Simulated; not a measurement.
# SnI2: a single-point run

Wanted: a converged single-point run for SnI2, and a check of what comes out. The structure is shown as the input types it.

Method: density functional or hybrid calculation with the settings of its input, plane waves (as first typed).

2 further runs of the same task are left out: 1 that didn't finish, 1 set aside as unsound or not needed.

## 1. The starting structure

The structure is tetragonal, space group P4_2/mnm (No. 136). Conventional cell: a = 7.570 Å, b = 7.570 Å, c = 4.643 Å, α = 90.00°, β = 90.00°, γ = 90.00°. Sn (site symmetry mmm) is surrounded by 6 I at 3.18 Å. Around I (site symmetry m2m) lie 3 Sn at 3.18 Å.

As a file:

```cif
data_structure
_symmetry_space_group_name_H-M 'P4_2/mnm'
_symmetry_Int_Tables_number 136
_cell_length_a 7.5702
_cell_length_b 7.5702
_cell_length_c 4.6427
_cell_angle_alpha 90.000
_cell_angle_beta 90.000
_cell_angle_gamma 90.000
_cell_volume 266.07
loop_
_atom_site_label
_atom_site_type_symbol
_atom_site_symmetry_multiplicity
_atom_site_Wyckoff_symbol
_atom_site_fract_x
_atom_site_fract_y
_atom_site_fract_z
_atom_site_occupancy
Sn1 Sn 2 a 0.00000 0.00000 0.00000 1
I1 I 4 f 0.29712 0.29712 0.00000 1
```

## 2. The run

The input, input.yaml:

```yaml
crystal:
  lattice:
    - [7.5702102591, 0.0, 0.0]
    - [0.0, 7.5702102591, 0.0]
    - [0.0, 0.0, 4.6427331457]
  atoms:
    - { symbol: Sn, position: [0.0, 0.0, 0.0] }
    - { symbol: Sn, position: [0.5, 0.5, 0.5] }
    - { symbol: I, position: [0.2971202732, 0.2971202732, 0.0] }
    - { symbol: I, position: [0.7028797268, 0.7028797268, 0.0] }
    - { symbol: I, position: [0.7971202732, 0.2028797268, 0.5] }
    - { symbol: I, position: [0.2028797268, 0.7971202732, 0.5] }
kpoints:
  mp_grid: { grid: [2, 2, 4] }
hamiltonian:
  xc: pbe
scf:
  occupations: { method: fixed }
  n_extra_bands: 5
  max_iter: 52
output:
  forces: true
  stress: true
  eigenvalues: true
basis:
  ecutrho_ratio: 2
```

Started as:

```bash
$ dft run input.yaml --threads 4 --pin off --max-ram 4608MiB --backend cpu --events-out ev --progress --plain --runs-dir out
```

What happens when this is run?

The program finished normally, with warnings (cutoff below recommended). Its log warns: «basis.ecutrho_ratio = 2 (ecutrho = 840 eV) is below the records' recommended 1680 eV»

Look at the input: basis.ecutrho_ratio is 2. The density grid can't hold the products of the orbitals.

To check: delete basis.ecutrho_ratio (the default then holds).

Timing: of two timed runs behind this (inputs of 6 atoms), the shorter took 12 s of wall time and the longer 18 s, on 4 threads of Intel Xeon at 2.5 GHz (Skylake/Cascade Lake). For example: PBE single point, 18 s. The hosts were shared, so the times are rough. The program was a development build.
